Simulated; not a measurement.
Crystal: TiO2.

```
CELL_PARAMETERS angstrom
6.15358 -1.88347 0.00000
6.15358 1.88347 0.00000
-1.92833 0.00000 6.32897
ATOMIC_POSITIONS crystal
Ti 0.90007 0.90007 0.28960
Ti 0.19529 0.19529 0.28376
Ti 0.09993 0.09993 0.71040
Ti 0.80471 0.80471 0.71624
O 0.36193 0.36193 0.29340
O 0.26349 0.26349 0.65250
O 0.86719 0.86719 0.99529
O 0.73651 0.73651 0.34750
O 0.94165 0.94165 0.63002
O 0.13281 0.13281 0.00471
O 0.63807 0.63807 0.70660
O 0.05835 0.05835 0.36998
```

The cell comes from a database or a generator and needn't be the stable form of this composition.

Base run:

```yaml
Program: an electronic-structure code
Functional: r2SCAN
Potentials_or_basis: all-electron LAPW, scalar-relativistic
Cutoff: 452 eV (chosen from the basis error)
Basis_error_allowed: 0.002 eV/atom
k_mesh: 8 × 8 × 4
Occupations: fermi-dirac, width 0.05 eV
Spin: no spin polarisation
```

Its results: band gap on the k mesh 3.11 eV, indirect (least direct gap 3.29 eV); pressure -5.8 GPa; largest force 0.270 eV/Å.

Problem. The run is repeated on the same cell with these changes: functional from r2SCAN to LDA. What comes out?

Solution. Band gap on the k mesh 2.66 eV, indirect (least direct gap 2.84 eV); pressure -11.6 GPa; largest force 0.225 eV/Å.

r2SCAN gives the wider gap, since meta-GGAs in the generalised Kohn-Sham scheme recover part of the derivative discontinuity.

Wall-clock times with 12 atoms in the input: LDA band structure, 75 s; r2SCAN band structure, 84 s. They ran on 8 threads of Intel Xeon Platinum 8488C (Sapphire Rapids). Launch command: `dft run input.yaml --threads 8 --pin off --max-ram 24576MiB --backend cpu --events-out ev --progress --plain --runs-dir out`. Each time covers all that its run computed. The hosts were shared with other jobs. The program was a development build.
